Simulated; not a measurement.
# PtRh (R-3m): notebook

One crystal, PtRh, is run at these levels: LDA; tasks: single point, equation of state.

Everything below comes from runs of the program. Logs are shortened: lines on timing, memory, paths and dates and some standing lists are left out, and cuts for length are marked.

## (1) Starting point

Symmetry: R-3m, No. 166, trigonal system. Conventional cell: a = 2.741 Å, b = 2.741 Å, c = 13.429 Å, α = 90.00°, β = 90.00°, γ = 120.00°. Pt (site symmetry -3m) is surrounded by 6 Pt at 2.74 Å and 6 Rh at 2.74 Å. Around Rh (site symmetry -3m) lie 6 Rh at 2.74 Å and 6 Pt at 2.74 Å.

The cell comes from a database or a generator and needn't be the stable form of this composition.

## (2) Single point, LDA, 13.68 Å³/atom (volume scaled by 0.94)

Input file input.yaml:

```yaml
crystal:
  lattice:
    - [1.3422883049, 0.7749705142, 4.3848625432]
    - [-1.3422883049, 0.7749705142, 4.3848625432]
    - [0.0, -1.5499410283, 4.3848625432]
  atoms:
    - { symbol: Pt, position: [0.0, 0.0, 0.0] }
    - { symbol: Rh, position: [0.5, 0.5, 0.5] }
hamiltonian:
  xc: lda
  pseudopotentials: { kind: paw }
kpoints:
  mp_grid: { grid: [11, 11, 11] }
scf:
  occupations: { method: fermi_dirac, width: 0.05 }
output:
  forces: true
  stress: true
  eigenvalues: true
```

Potentials or basis: built-in PAW.

Launch:

```
$ dft run input.yaml --threads 2 --pin off --max-ram 5632MiB --backend cpu --events-out ev --progress --plain --runs-dir out
```

Log:

```text
Warning: RAYON_NUM_THREADS=2 ignored (pool sized by the plan → 2); use --threads N
basis.fft_grid_basis auto: the FFT boxes are laid along the combinations [[1, 0, -1], [0, 1, -1], [0, 0, 1]] of the cell's own vectors, 2.685, 2.685 and 4.651 Å long. The dense box has 18×18×32 points. Along the cell's own vectors, as sized, it would have 32×32×32, 3.16 times as many. Of the 12 symmetry operations that the crystal satisfies within crystal.symmetry.tolerance (time reversal apart; of a slab, those that keep its plane) the dense box along the cell's own vectors carries 12, and the one as laid loses 8 of those. basis.fft_grid_basis: typed keeps the cell's own vectors: state it where this run's energies or levels are differenced outside the engine with another run's, or held beside a run that keeps those vectors.
Engine: dft, x86_64-unknown-linux-gnu
Pseudopotentials: kind: paw
Pseudopotential: Pt, paw, valence charge 18, recommended cutoff 420 eV (normal), Pt.paw
Pseudopotential: Rh, paw, valence charge 17, recommended cutoff 420 eV (normal), Rh.paw
Functional definition: SPW92
  exchange = slater_x
  correlation = pw_c
Crystal: 2 atoms, lattice volume = 27.368 Å³
Basis set: ecut = 420 eV, 549 PW (Γ), FFT grids on a1−a3, a2−a3, a3
Bands: 22, of which v1, the nominal top of the filled ones, is band 18 counted from 1 (17 counted from 0)
Symmetry: 12 space group operations
Space group: R-3m (ITA 166), of the structure as read, at distance tolerance 3.0e-5 Å
k-points: 146 of 1331
Non-local potential: Pt, projectors of the file, l = 0: 3, l = 1: 2, l = 2: 2, l = 3: 1
Non-local potential: Rh, projectors of the file, l = 0: 3, l = 1: 2, l = 2: 2, l = 3: 1
PAW form: soft (Blöchl's): semilocal exchange-correlation on the pseudo side does not see the compensation charge
PAW frozen core: Pt, regenerated for the run's functional, and the local potential with it (the file was generated under x = pbe(κ = 0.804, μ = 0.2195149727645171), c = pbe(β = 0.06672455060314922))
PAW frozen core: Rh, regenerated for the run's functional, and the local potential with it (the file was generated under x = pbe(κ = 0.804, μ = 0.2195149727645171), c = pbe(β = 0.06672455060314922))
PAW one-centre angular grid: Pt, 590 points (default); XC on 64 Gauss nodes
PAW one-centre angular grid: Rh, 590 points (default); XC on 64 Gauss nodes
Initial density: superposition of atomic densities (neutral atoms: chi_scale 0, normalization atom), corrected by the library's trained network
Initial wavefunctions: pseudopotential atomic-orbital guess
Functional: x = slater, c = lda
SCF iter   1: F=—  HF=-18523.626678 eV  |F-HF|=—  |Δ(HF+E_count)|=         —  Δρ=1.05e-2  dr2=2.28e-2  ethr=1.77e-3  ⟨swp⟩=5.2  Hψ=13128  notcnv=0
preconditioner: auto → none  [metal: Δε(μ)=0.006 eV  Ē_g=9.867 eV  σ=0.050 eV  W_gap=0.03  n_scr=8 (ndim 8)  ℏωp=30.9 eV  f_vac=0.000  D(μ)=3.73/eV (n_scr^D=60)  sad-step TF]
SCF iter   2: F=—  HF=-18523.624906 eV  |F-HF|=—  |Δ(HF+E_count)|=   1.77e-3  Δρ=5.71e-3  dr2=7.78e-3  ethr=6.53e-5  ⟨swp⟩=1.7  Hψ=5070  notcnv=0
SCF iter   3: F=—  HF=-18523.623432 eV  |F-HF|=—  |Δ(HF+E_count)|=   1.47e-3  Δρ=4.17e-4  dr2=8.28e-5  ethr=2.22e-5  ⟨swp⟩=2.4  Hψ=4404  notcnv=0
SCF iter   4: F=—  HF=-18523.623424 eV  |F-HF|=—  |Δ(HF+E_count)|=   7.95e-6  Δρ=1.81e-4  dr2=2.74e-6  ethr=2.37e-7  ⟨swp⟩=1.7  Hψ=4274  notcnv=0
SCF iter   5: F=—  HF=-18523.623423 eV  |F-HF|=—  |Δ(HF+E_count)|=   2.65e-7  Δρ=5.12e-5  dr2=4.82e-7  ethr=7.84e-9  ⟨swp⟩=2.3  Hψ=5243  notcnv=0
SCF iter   6: F=-18523.623423 eV  HF=-18523.623423 eV  |F-HF|=7.46e-10  |Δ(HF+E_count)|=   1.01e-7  Δρ=6.03e-6  dr2=1.99e-9  ethr=2.86e-10  ⟨swp⟩=4.4  Hψ=11269  notcnv=0
SCF 1 converged in 6 iterations: F = -18523.623423 eV  dr2 = 1.99e-9
SCF converged after 6 iterations
Free energy (F): -18523.623423 eV
Harris-Foulkes:  -18523.623423 eV  (|F-HF|=7.46e-10)
Internal energy: -18523.592859 eV  (E = F + TS)
E sigma→0 (E₀):  -18523.608141 eV
Entropy (-TS):   -0.030564 eV (-15.282 meV/atom)
Fermi energy:    24.245607 eV
--- Per-component energies (eV) ---
  E_band       = -178.040345
  E_kinetic    = 1216.062585
  E_local      = -2904.274528  (includes V_loc(G=0)·N_el)
  E_nonlocal   = 567.067759
  E_hartree    = 1048.102553
  E_xc         = -482.998707
  E_vxc        = -583.498075  (∫ρ·V_xc dr)
  E_paw        = -12641.838646  (= ΣΔE_a)
  E_vpaw       = -569.603565  (= ΣTr[D̂ρ^β])
  E_aug_tail   = 0.000890  (compensation charges beyond the density's cutoff)
  E_ewald      = -5326.801117
  E_core_change = 1.086352  (= ΣΔE_core)
  E_smearing   = -0.030564  (= −TS)
  E_closure    = 0.000000  (closes the sum)
  Σ components = -18523.623423   (vs F -18523.623423, Δ=0.00e0)
--- Forces (eV/Å), atoms counted from 1 ---
  atom   1  Pt     0.00000000     0.00000000     0.00000000
  atom   2  Rh    -0.00000000     0.00000000     0.00000000
  max |Σ_I F_I| component: 1.68e-29 eV/Å
--- Stress (GPa, compression-positive) ---
        7.685648       0.000000       0.000000
        0.000000       7.685648      -0.000000
        0.000000      -0.000000       7.139770
  P = ⅓ Tr σ = 7.5037 GPa (75.037 kbar)
--- Band table (eV; the first three rows and the last of 146) ---
  k-point 0: bands = ["-74.9140", "-54.4116", "-29.0817", "-28.7795", "-28.7795", "-22.3565", "-22.0641", "-22.0641", "14.0780", "17.0352", "19.8802", "19.8802", "20.5234", "20.7286", "20.7286", "22.8040", "22.8040", "24.0874", "24.5780", "24.5780", "31.8881", "38.6673"]
  k-point 1: bands = ["-74.9112", "-54.4055", "-29.0752", "-28.8212", "-28.7896", "-22.3520", "-22.1114", "-22.0754", "14.4128", "17.2840", "19.6853", "20.1115", "20.4804", "20.6743", "20.8663", "22.4863", "22.7900", "22.8629", "24.4631", "26.2882", "31.8551", "39.2004"]
  k-point 2: bands = ["-74.9037", "-54.3890", "-29.0577", "-28.9322", "-28.8166", "-22.3400", "-22.2370", "-22.1055", "15.3333", "17.9121", "19.2772", "19.8928", "20.7254", "20.9378", "21.2320", "21.4450", "22.2817", "23.1028", "24.1659", "28.1806", "32.0344", "39.6010"]
  k-point 145: bands = ["-74.9112", "-54.4059", "-29.0618", "-28.8215", "-28.7895", "-22.3767", "-22.1112", "-22.0760", "15.5476", "17.9056", "19.4598", "19.7542", "20.4228", "20.4770", "21.3434", "21.6297", "22.2599", "22.6124", "23.5221", "23.8409", "38.5390", "39.1372"]
```

Wall time 2.6 s (2 threads of Intel Xeon at 2.70GHz, shared host); peak memory 0.39 GiB.

Results:

```
Free energy            : -18523.6234 eV
Pressure               : 7.5 GPa
Band gap on the k mesh : none (metal or under the smearing width)
```

Caveat: the PAW data sets come from PBE, with cores solved anew for the run's functional, which leaves a small shift of forces and pressure.

## (3) Single point, LDA, 13.97 Å³/atom (volume scaled by 0.96)

input.yaml: that of step 2 with these lines changed.

```diff
@@ -2,5 +2,5 @@
   lattice:
-    - [1.3422883049, 0.7749705142, 4.3848625432]
-    - [-1.3422883049, 0.7749705142, 4.3848625432]
-    - [0.0, -1.5499410283, 4.3848625432]
+    - [1.3517413509, 0.7804282328, 4.4157428743]
+    - [-1.3517413509, 0.7804282328, 4.4157428743]
+    - [0.0, -1.5608564656, 4.4157428743]
   atoms:
```

Potentials or basis: built-in PAW.

Launch:

```
$ dft run input.yaml --threads 2 --pin off --max-ram 5632MiB --backend cpu --events-out ev --progress --plain --runs-dir out
```

Wall time 2.9 s (2 threads of Intel Xeon at 2.70GHz, shared host); peak memory 0.39 GiB.

It converged, with:

```yaml
Free_energy: -18523.6377 eV
Pressure: 0.5 GPa
Band_gap_on_the_k_mesh: none (metal or under the smearing width)
```

Caveat: the PAW data sets come from PBE, with cores solved anew for the run's functional, which leaves a small shift of forces and pressure.

## (4) Single point, LDA, 14.27 Å³/atom (volume scaled by 0.98)

input.yaml: that of step 3 with these lines changed.

```diff
@@ -2,5 +2,5 @@
   lattice:
-    - [1.3517413509, 0.7804282328, 4.4157428743]
-    - [-1.3517413509, 0.7804282328, 4.4157428743]
-    - [0.0, -1.5608564656, 4.4157428743]
+    - [1.3610639997, 0.7858106666, 4.4461972358]
+    - [-1.3610639997, 0.7858106666, 4.4461972358]
+    - [0.0, -1.5716213331, 4.4461972358]
   atoms:
```

Launch:

```
$ dft run input.yaml --threads 2 --pin off --max-ram 5632MiB --backend cpu --events-out ev --progress --plain --runs-dir out
```

Run time: 3 s. Hardware: 2 threads of Intel Xeon at 2.70GHz, shared host; peak memory 0.39 GiB.

It converged, with:

| Quantity | Value |
| --- | --- |
| Free energy | -18523.6282 eV |
| Pressure | -5.6 GPa |
| Band gap on the k mesh | none (metal or under the smearing width) |

Caveat: the PAW data sets come from PBE, with cores solved anew for the run's functional, which leaves a small shift of forces and pressure.

## (5) Single point, LDA, 14.56 Å³/atom

input.yaml: that of step 4 with these lines changed.

```diff
@@ -2,5 +2,5 @@
   lattice:
-    - [1.3610639997, 0.7858106666, 4.4461972358]
-    - [-1.3610639997, 0.7858106666, 4.4461972358]
-    - [0.0, -1.5716213331, 4.4461972358]
+    - [1.370260657, 0.7911203592, 4.4762400203]
+    - [-1.370260657, 0.7911203592, 4.4762400203]
+    - [0.0, -1.5822407183, 4.4762400203]
   atoms:
@@ -19 +19,5 @@
   eigenvalues: true
+  write_density: true
+  write_potential: true
+  elf: true
+  volumetric_format: npy
```

Launch:

```
$ dft run input.yaml --threads 2 --pin off --max-ram 5632MiB --backend cpu --events-out ev --progress --plain --runs-dir out
```

It took 4.5 s on 2 threads of Intel Xeon at 2.70GHz, shared host; peak memory 0.4 GiB.

Results (log left out):

```
Free energy            : -18523.5977 eV
Pressure               : -11.0 GPa
Band gap on the k mesh : none (metal or under the smearing width)
```

Caveat: the PAW data sets come from PBE, with cores solved anew for the run's functional, which leaves a small shift of forces and pressure.

## (6) Single point, LDA, 14.85 Å³/atom (volume scaled by 1.02)

input.yaml: that of step 5 with these lines changed.

```diff
@@ -2,5 +2,5 @@
   lattice:
-    - [1.370260657, 0.7911203592, 4.4762400203]
-    - [-1.370260657, 0.7911203592, 4.4762400203]
-    - [0.0, -1.5822407183, 4.4762400203]
+    - [1.3793354954, 0.7963597196, 4.5058848579]
+    - [-1.3793354954, 0.7963597196, 4.5058848579]
+    - [0.0, -1.592719439, 4.5058848579]
   atoms:
```

Potentials or basis: built-in PAW.

Launch:

```
$ dft run input.yaml --threads 2 --pin off --max-ram 5632MiB --backend cpu --events-out ev --progress --plain --runs-dir out
```

It took 4.6 s on 2 threads of Intel Xeon at 2.70GHz, shared host; peak memory 0.4 GiB.

Results (log left out):

| Quantity | Value |
| --- | --- |
| Free energy | -18523.5489 eV |
| Pressure | -15.7 GPa |
| Band gap on the k mesh | none (metal or under the smearing width) |

Caveat: the PAW data sets come from PBE, with cores solved anew for the run's functional, which leaves a small shift of forces and pressure.

## (7) Single point, LDA, 15.14 Å³/atom (volume scaled by 1.04)

input.yaml: that of step 6 with these lines changed.

```diff
@@ -2,5 +2,5 @@
   lattice:
-    - [1.3793354954, 0.7963597196, 4.5058848579]
-    - [-1.3793354954, 0.7963597196, 4.5058848579]
-    - [0.0, -1.592719439, 4.5058848579]
+    - [1.3882924703, 0.8015310315, 4.5351446703]
+    - [-1.3882924703, 0.8015310315, 4.5351446703]
+    - [0.0, -1.6030620629, 4.5351446703]
   atoms:
```

Launch:

```
$ dft run input.yaml --threads 2 --pin off --max-ram 5632MiB --backend cpu --events-out ev --progress --plain --runs-dir out
```

Wall time 4.8 s (2 threads of Intel Xeon at 2.70GHz, shared host); peak memory 0.4 GiB.

The run converged. Its results:

* Free energy: -18523.4840 eV
* Pressure: -19.9 GPa
* Band gap on the k mesh: none (metal or under the smearing width)

Caveat: the PAW data sets come from PBE, with cores solved anew for the run's functional, which leaves a small shift of forces and pressure.

## (8) Single point, LDA, 15.43 Å³/atom (volume scaled by 1.06)

Input file input.yaml:

```yaml
crystal:
  lattice:
    - [1.3971353359, 0.8066364623, 4.5640317209]
    - [-1.3971353359, 0.8066364623, 4.5640317209]
    - [0.0, -1.6132729245, 4.5640317209]
  atoms:
    - { symbol: Pt, position: [0.0, 0.0, 0.0] }
    - { symbol: Rh, position: [0.5, 0.5, 0.5] }
hamiltonian:
  xc: lda
  pseudopotentials: { kind: paw }
kpoints:
  mp_grid: { grid: [11, 11, 11] }
scf:
  occupations: { method: fermi_dirac, width: 0.05 }
output:
  forces: true
  stress: true
  eigenvalues: true
```

Launch:

```
$ dft run input.yaml --threads 2 --pin off --max-ram 5632MiB --backend cpu --events-out ev --progress --plain --runs-dir out
```

It took 3.1 s on 2 threads of Intel Xeon at 2.70GHz, shared host; peak memory 0.4 GiB.

It converged, with:

- Free energy: -18523.4050 eV
- Pressure: -23.5 GPa
- Band gap on the k mesh: none (metal or under the smearing width)

Caveat: the PAW data sets come from PBE, with cores solved anew for the run's functional, which leaves a small shift of forces and pressure.

## (9) Equation of state, LDA

Potentials or basis: built-in PAW.

No new run: the results of the series are fitted here.

What came out:

```yaml
Equilibrium_volume: 14.00 Å³/atom
Bulk_modulus_at_fixed_shape_and_positions: 312 GPa
Pressure_derivative_of_the_bulk_modulus: 5.3
```

Energy against volume, from the lowest point:
```tsv
volume (Å³/atom)	energy (meV/atom)
13.684	7.15
13.975	0.00
14.266	4.78
14.557	20.00
14.848	44.42
15.140	76.87
15.431	116.36
```

Caveat: the cell was scaled at fixed shape and fractional positions, which overstates the stiffness of a crystal with free parameters, most of all of layers and chains. The run has no spin-orbit coupling, so splittings on Pt are missing.
